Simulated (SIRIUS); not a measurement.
Input of a SIRIUS 7.12.0 run:

run.py

```python
import json, subprocess
import numpy as np
from ase import Atoms
from ase.io import read
from ase.calculators.calculator import Calculator, all_changes
from ase.units import Bohr, Hartree, GPa
from ase.optimize import BFGS
from ase.filters import FrechetCellFilter

class Sirius(Calculator):
    """Writes sirius.json, runs sirius.scf and reads out.json."""
    implemented_properties = ["energy", "free_energy", "forces", "stress", "magmom"]

    def __init__(self, config, files):
        super().__init__()
        self.config, self.files, self.calls = config, files, 0

    def calculate(self, atoms=None, properties=["energy"], system_changes=all_changes):
        super().calculate(atoms, properties, system_changes)
        symbols = atoms.get_chemical_symbols()
        types = list(dict.fromkeys(symbols))
        order = [i for t in types for i, s in enumerate(symbols) if s == t]
        frac = atoms.get_scaled_positions(wrap=False)
        m = atoms.get_initial_magnetic_moments()
        m = m if m.ndim == 2 else np.c_[0 * m, 0 * m, m]
        spin = self.config["parameters"]["num_mag_dims"] > 0
        rows = {t: [list(frac[i]) + (list(m[i]) if spin else []) for i in order if symbols[i] == t] for t in types}
        cell = {"lattice_vectors": (atoms.cell[:] / Bohr).tolist(), "atom_types": types, "atom_files": self.files, "atoms": rows}
        json.dump({**self.config, "unit_cell": cell}, open("sirius.json", "w"), indent=1)
        self.calls += 1
        with open(f"sirius_{self.calls:03d}.out", "w") as log:
            subprocess.run(["sirius.scf", "--input=sirius.json", "--output=out.json"], stdout=log, stderr=subprocess.STDOUT, check=True)
        gs = json.load(open("out.json"))["ground_state"]
        if not gs["converged"]:
            raise RuntimeError("SCF did not converge")
        self.results = {"energy": gs["energy"]["free"] * Hartree, "free_energy": gs["energy"]["free"] * Hartree}
        if "forces" in gs:
            f = np.zeros((len(atoms), 3))
            f[order] = np.array(gs["forces"]) * Hartree / Bohr
            self.results["forces"] = f
        if "stress" in gs:
            s = np.array(gs["stress"]) * Hartree / Bohr**3
            self.results["stress"] = s.flat[[0, 4, 8, 5, 2, 1]]
        if spin:
            self.results["magmom"] = gs["magnetisation"]["total"][2]

atoms = read("Al.cif")

config = {
    "control": {
        "processing_unit": 'cpu',
        "verbosity": 1,
        "print_forces": True,
        "print_stress": True,
    },
    "parameters": {
        "electronic_structure_method": 'pseudopotential',
        "xc_functionals": ['XC_GGA_X_PBE', 'XC_GGA_C_PBE'],
        "gk_cutoff": 6.4,
        "pw_cutoff": 12.8,
        "ngridk": [11, 11, 11],
        "shiftk": [0, 0, 0],
        "smearing": 'fermi_dirac',
        "smearing_width": 0.0018374661,
        "num_bands": 7,
        "num_mag_dims": 0,
        "num_dft_iter": 100,
        "energy_tol": 1e-08,
        "density_tol": 1e-06,
    },
    "iterative_solver": {
        "type": 'davidson',
        "min_tolerance": 1e-10,
    },
    "mixer": {
        "type": 'anderson',
        "beta": 0.7,
        "max_history": 8,
    },
    "settings": {
        "tol_ne": 1e-10,
        "pseudo_grid_cutoff": 6.5,
    },
}
dft = Sirius(config, {'Al': 'Al.json'})
atoms.calc = dft
results = {"symbols": atoms.get_chemical_symbols(), "cell": atoms.cell[:].tolist(), "frac": atoms.get_scaled_positions(wrap=False).tolist(), "steps": []}

def note():
    results["steps"].append({"energy": atoms.get_potential_energy(), "cell": atoms.cell[:].tolist(), "positions": atoms.positions.tolist(),
                             "forces": atoms.get_forces().tolist(), "stress": atoms.get_stress().tolist()})
    json.dump(results, open("results.json", "w"))

opt = BFGS(FrechetCellFilter(atoms, scalar_pressure=30.0 * GPa))
opt.attach(note)
results["converged"] = bool(opt.run(fmax=0.02, steps=30))
print("converged:", results["converged"])
print("cell parameters:", atoms.cell.cellpar().round(5))
print("volume per atom (A^3):", round(atoms.get_volume() / len(atoms), 4))
print(atoms.get_scaled_positions().round(6))
json.dump(results, open("results.json", "w"))
```

File Al.cif:

```cif
data_Al
_cell_length_a 2.86350669
_cell_length_b 2.86350669
_cell_length_c 2.86350669
_cell_angle_alpha 60.00000000
_cell_angle_beta 60.00000000
_cell_angle_gamma 60.00000000
_space_group_name_H-M_alt 'P1'
_space_group_name_Hall 'P 1'
_space_group_IT_number 1
loop_
_space_group_symop_operation_xyz
'x,y,z'
loop_
_atom_site_label
_atom_site_type_symbol
_atom_site_symmetry_multiplicity
_atom_site_Wyckoff_symbol
_atom_site_fract_x
_atom_site_fract_y
_atom_site_fract_z
_atom_site_occupancy
Al1 Al 1 a 0.0000000000 0.0000000000 0.0000000000 1
```

Potentials or basis: PseudoDojo 0.4.1 PBE standard (scalar relativistic).

Command:

```sh
$ upf_to_json Al.upf
$ OMP_NUM_THREADS=1 python run.py
```

(1) Predict the relaxed volume.

(2) What does it give for the space group after relaxing (to 0.05 Å)?

(3) What does it give for the band gap on the k mesh?

## Answers

(1) 13.08 Å³/atom.

(2) Fm-3m (No. 225).

(3) none (metal or under the smearing width).

Caveat: the volume moved by over 15 %.

Cost: the PBE cell relaxation behind this needed 27 s of wall time on one thread of Intel Xeon Platinum 8488C (Sapphire Rapids). The host was shared with other jobs.
